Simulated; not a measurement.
SnP, DFT, PBEsol, all-electron LAPW, scalar-relativistic, run on 1 thread of AMD EPYC 7R43 64-Core Processor (Zen 3) on a shared host.

The cell is the one relaxed in the Materials Project (mp-475), not relaxed further here; entries there can be hypothetical. The listed cell was then made from it by scaling, straining or moving an atom.

Command: `dft run input.yaml --threads 1 --pin off --max-ram 2048MiB --backend cpu --events-out ev --progress --plain --runs-dir out`

```yaml
crystal:
  lattice:
    - [0.0, 2.7230819221, 2.7230819221]
    - [2.7230819221, 0.0, 2.7230819221]
    - [2.7230819221, 2.7230819221, 0.0]
  atoms:
    - { symbol: Sn, position: [0.5, 0.5, 0.5] }
    - { symbol: P, position: [0.0, 0.0, 0.0] }
kpoints:
  mp_grid: { grid: [10, 10, 10] }
scf:
  occupations: { method: fermi_dirac, width: 0.05 }
hamiltonian:
  xc: pbesol
  pseudopotentials: { kind: all_electron, lapw: { basis_error: 0.0005 } }
output:
  forces: true
  stress: true
  eigenvalues: true
```

(1) How large is the problem that the program sets up?

(2) Estimate the wall time and the peak memory.

(3) And the same cell and mesh by frozen-core PAW, asked for forces, stress, eigenvalues, efg, on the same hardware?

(4) And the same cell and mesh by crystal-made all-electron datasets, asked for forces, stress, eigenvalues, efg, on the same hardware?

## Answers

(1) 47 irreducible k-points, 307 plane waves at Γ, 22 bands.

(2) 7.8 s of wall time for 7 SCF iterations, with a peak of 0.36 GiB. Times on shared machines scatter by tens of per cent.

(3) 4 s, peak memory 0.39 GiB.

(4) 5.2 s, peak memory 0.4 GiB.
